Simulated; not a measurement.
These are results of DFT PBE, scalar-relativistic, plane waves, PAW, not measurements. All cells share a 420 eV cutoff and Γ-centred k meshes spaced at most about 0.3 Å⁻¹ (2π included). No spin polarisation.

These are static total energies at zero pressure.

Problem. Order these relaxed structures of NaCl by energy, lowest first, with the energy over the lowest of them.
A.

```
CELL_PARAMETERS angstrom
-1.85083 1.85083 6.82580
1.85083 -1.85083 6.82580
1.85083 1.85083 -6.82580
ATOMIC_POSITIONS crystal
Na 0.04330 0.04330 0.00000
Na 0.79330 0.29330 0.50000
Cl 0.45670 0.45670 0.00000
Cl 0.20670 0.70670 0.50000
```

B.

```
CELL_PARAMETERS angstrom
-4.26231 4.26231 4.26231
4.26231 -4.26231 4.26231
4.26231 4.26231 -4.26231
ATOMIC_POSITIONS crystal
Na 0.31170 0.00000 0.00000
Na 0.68830 0.68830 0.68830
Na 0.00000 0.31170 0.00000
Na 0.00000 0.00000 0.31170
Cl 0.00000 0.67038 0.00000
Cl 0.32962 0.32962 0.32962
Cl 0.67038 0.00000 0.00000
Cl 0.00000 0.00000 0.67038
```

Solution. A (0 meV/atom), B (11 meV/atom). Forms: A I4_1md; B I-43m. Counting Cl atoms around Na (those within 1.25 times the shortest such distance or 1.15 times the sum of covalent radii): A has Na 6; B has Na 4. Both come from invented guesses. Shaken at random and relaxed again, A came back. Shaken at random and relaxed again, B came back. The lowest form computed isn't among them: it has the rock salt type, space group Fm-3m (No. 225), 23.1 Å³/atom, is reached from a measured cell (COD) and lies 81 meV/atom below the best shown.

Cells without such a test can be saddle points. Some types were kept out of the candidates beforehand, so the set may lack a known form.
